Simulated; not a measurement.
Input and command of a calculation (plane waves; scalar-relativistic PAW potentials unless the input names others):

```yaml
crystal:
  lattice:
    - [0.0, 3.9654996651, 3.9654996651]
    - [3.9654996651, 0.0, 3.9654996651]
    - [3.9654996651, 3.9654996651, 0.0]
  atoms:
    - { symbol: Sr, position: [0.5, 0.5, 0.5] }
    - { symbol: Sr, position: [0.75, 0.75, 0.75] }
    - { symbol: Pd, position: [0.125, 0.125, 0.125] }
    - { symbol: Pd, position: [0.625, 0.125, 0.125] }
    - { symbol: Pd, position: [0.125, 0.125, 0.625] }
    - { symbol: Pd, position: [0.125, 0.625, 0.125] }
basis:
  ecutwfc: 420
kpoints:
  mp_grid: { grid: [8, 8, 8] }
hamiltonian:
  xc: lda+u
scf:
  occupations: { method: gaussian, width: 0.1 }
  max_iter: 50
output:
  forces: true
  eigenvalues: true
  stress: true
```

```bash
dft run input.yaml --threads 1 --pin off --max-ram 2560MiB --backend cpu --events-out ev --progress --plain --runs-dir out
```

Task: What will the program do with this input?

Result: The program refuses it, because of an unknown functional (hamiltonian.xc: "pbe" → "lda+u"). With the sound run's settings it is accepted.

Abridged log:
```
Error: YAML parse error: error: line 18 column 7: hamiltonian.xc: unknown variant `lda+u`, expected one of `lda`, `lda-pw`, `pw92`, `pbe`, `pbesol`, `rpbe`, `revpbe`, `blyp`, `pbe0`, `revpbe0`, `b3lyp`, `b3lyp5`, `hse06`, `wpbeh`, `hiss`, `lc_wpbe`, `cam_b3lyp`, `hf`, `r2scan`, `r2scanh`, `r2scan0`, `r2scan50`
  --> <input>:18:7
   |
16 |   mp_grid: { grid: [8, 8, 8] }
17 | hamiltonian:
18 |   xc: lda+u
   |       ^ hamiltonian.xc: unknown variant `lda+u`, expected one of `lda`, `lda-pw`, `pw92`, `pbe`, `pbesol`, `rpbe`, `revpbe`, `blyp`, `pbe0`, `revpbe0`, `b3lyp`, `b3lyp5`, `hse06`, `wpbeh`, `hiss`, `lc_wpbe`, `cam_b3lyp`, `hf`, `r2scan`, `r2scanh`, `r2scan0`, `r2scan50`
19 | scf:
20 |   occupations: { method: gaussian, width: 0.1 }
   |
```